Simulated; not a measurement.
## HfSeS under changes of volume

One of the cells (24.858 Å³/atom); the others are scaled copies at fixed shape and fractional positions:

```
Hf Se S
1.0
     3.70204    0.00000    0.00000
    -1.85102    3.20606    0.00000
     0.00000    0.00000    6.28316
Hf Se S
1 1 1
Cartesian
  0.0000 0.0000 6.2085
  0.0000 2.1374 1.5236
  1.8510 1.0687 4.8342
```

The cell comes from a database or a generator and needn't be the stable form of this composition.

* Program: an electronic-structure code
* Functional: PBE
* Potentials or basis: built-in PAW
* Cutoff: 420 eV (not typed: the program's choice for these potentials)
* k mesh: 8 × 8 × 5
* Occupations: fermi-dirac, width 0.05 eV
* Spin: no spin polarisation

```tsv
volume (Å³/atom)	energy over the lowest point (meV/atom)	pressure (GPa)	gap on the mesh (eV)	largest force (eV/Å)
23.367	47.33	8.0	0.68	1.131
23.864	26.01	5.7	0.72	0.838
24.361	11.43	3.7	0.76	0.566
24.858	?	?	?	?
25.355	0.00	0.1	0.83	0.084
25.853	2.06	-1.4	0.86	0.216
26.350	8.66	-2.8	0.89	0.410
```

**Question.** What does the run at 24.858 Å³/atom give?

**Answer.** Energy over the lowest point 2.95 meV/atom; pressure 1.8 GPa; gap on the mesh 0.80 eV; largest force 0.312 eV/Å.

Worked out: A Birch-Murnaghan fit of order 3 (a polynomial in V^(-2/3)) to the other rows has its minimum at 25.39 Å³/atom with B0 = V·E''(V) = 82 GPa and B' = 4.0 at fixed shape and positions, which overstates the stiffness. It gives 2.95 meV/atom at 24.858 Å³/atom, against the run's 2.95, and -dE/dV = 1.8 GPa, against 1.8. A straight line through the other rows of the gap, of slope 1.75 eV per unit of ln V, gives 0.79 eV, against the run's 0.80.

Energies are extrapolated to zero smearing.

Caveats: odd divisions of the mesh miss points on the zone boundary, where band edges often lie, so the gap on the mesh can be too wide; spin-orbit coupling is left out, which moves the levels of the heavy elements; this functional lacks dispersion, which binds the layers, so the pressure and a relaxed spacing across them are unreliable; forces of over 1 eV/Å show positions far from the minimum, so gaps and moduli don't describe the material at rest (some runs).

A mesh can miss the band edges.

Run times: 7 timed runs behind this (PBE single point; inputs of 3 atoms) took 2.1 to 2.9 s of wall time each (median 2.3 s), on 2 threads of Intel Xeon 6975P-C (Granite Rapids). Launch command: `dft run input.yaml --threads 2 --pin off --max-ram 5120MiB --backend cpu --events-out ev --progress --plain --runs-dir out`. The hosts were shared with other jobs. The program was a development build.
